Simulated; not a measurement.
Crystal: CeAg2Ge2.

```
CELL_PARAMETERS angstrom
-2.15000 2.15000 5.49000
2.15000 -2.15000 5.49000
2.15000 2.15000 -5.49000
ATOMIC_POSITIONS crystal
Ce 0.00000 0.00000 0.00000
Ag 0.25000 0.75000 0.50000
Ag 0.75000 0.25000 0.50000
Ge 0.62000 0.62000 0.00000
Ge 0.38000 0.38000 0.00000
```

Alike in all runs: program unnamed; functional PBEsol; potentials or basis built-in PAW; cutoff 420 eV (not typed: the program's choice for these potentials); k mesh 9 × 9 × 9; occupations fermi-dirac, width 0.05 eV.

Starts and where they ended:

```tsv
start	free energy over the lowest (meV/atom)	net moment (μB)	site or absolute moments (μB)	gap
no spin polarisation	8.4	-	-	none (metal or under the smearing width)
collinear spin, ferromagnetic start of up to 2.5 μB	0.0	0.84	Ce +0.81; Ag -0.00; Ge -0.00	none (metal or under the smearing width)
collinear spin, ferromagnetic start of up to 1 μB	0.0	0.84	Ce +0.81; Ag -0.00; Ge -0.00	none (metal or under the smearing width)
collinear spin, random start of up to 0.74 μB	0.0	0.84	Ce +0.81; Ag -0.00; Ge -0.00	none (metal or under the smearing width)
```

Allowing spin polarisation gains 8 meV/atom. A still lower state may exist.

Caveats: without U or exact exchange the f levels are misplaced, which can close gaps and shift moments and volumes; the magnetic or orbital state may not be the lowest (some runs); spin-orbit coupling is left out, which moves the levels of the heavy elements (some runs); forces of over 1 eV/Å show positions far from the minimum, so gaps and moduli don't describe the material at rest (some runs).

Time and hardware: 4 timed runs behind this (PBEsol single point; inputs of 5 atoms) needed 16 to 83 s of wall time each, on one thread of Intel Xeon at 2.3 GHz. Launch command: `dft run input.yaml --threads 1 --pin off --max-ram 3584MiB --backend cpu --events-out ev --progress --plain --runs-dir out`. The hosts were shared, and the program was a development build.
